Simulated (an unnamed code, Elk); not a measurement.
Core levels of EuZn

```
Eu Zn
1.0
     3.80800    0.00000    0.00000
     0.00000    3.80800    0.00000
     0.00000    0.00000    3.80800
Eu Zn
1 1
Direct
  0.00000 0.00000 0.00000
  0.50000 0.50000 0.50000
```

Atoms are numbered in the order listed.

The cell is COD entry 1524569, as deposited and not checked against the literature; nothing was relaxed.

Where the f shell is localised, expect the real compound to differ from this run without U.

Runs of this kind can end on a higher state of the open shell or of the magnetic order, so this needn't be the ground state of the method.

All numbers below come from Elk 11.2.3 with local patches, DFT, PBE, all-electron APW+lo, Dirac cores, scalar-relativistic bands.

Numerical set-up: a Γ-centred 8×8×8 k mesh, Fermi–Dirac smearing of 0.0544 eV, R·Kmax = 8 on the mean sphere radius, lmax = 10, spin-polarised from start moments Eu1 up, ending with a cell moment of 7.17 μB; the unnamed code's LAPW agrees with Elk's plain run of this crystal in finding no gap and within 0.2 μB a magnetic atom in the moment (where the two part, Elk's levels and gaps are left out).

Levels are Kohn–Sham eigenvalues in eV below the Fermi level. Cores are solved by the Dirac equation on point nuclei, without Breit or QED terms; the bands are scalar-relativistic. These are initial-state values: measured binding energies are usually larger (except deep s levels of the heaviest atoms), while splittings and shifts carry over better.

Eu1 (sphere radius 2.80 bohr, 61.09 e inside): 1s 48318.0, 2s 7927.0, 2p1/2 7519.5, 2p3/2 6871.5, 3s 1741.16, 3p1/2 1565.34, 3p3/2 1433.23, 3d3/2 1129.23, 3d5/2 1100.49, 4s 342.18, 4p1/2 274.26, 4p3/2 245.09, 4d3/2 133.34, 4d5/2 128.10
Zn2 (sphere radius 2.40 bohr, 28.83 e inside): 1s 9520.3, 2s 1154.86, 2p1/2 1016.64, 2p3/2 992.76, 3s 125.98

**Question.** What are the spin–orbit splittings of the core shells of Zn2?

**Answer.** 2p 23.9 eV.

Wall times with 2 atoms in the input: unnamed code, 70 s, on one thread (processor not recorded). The unnamed code was a development build.
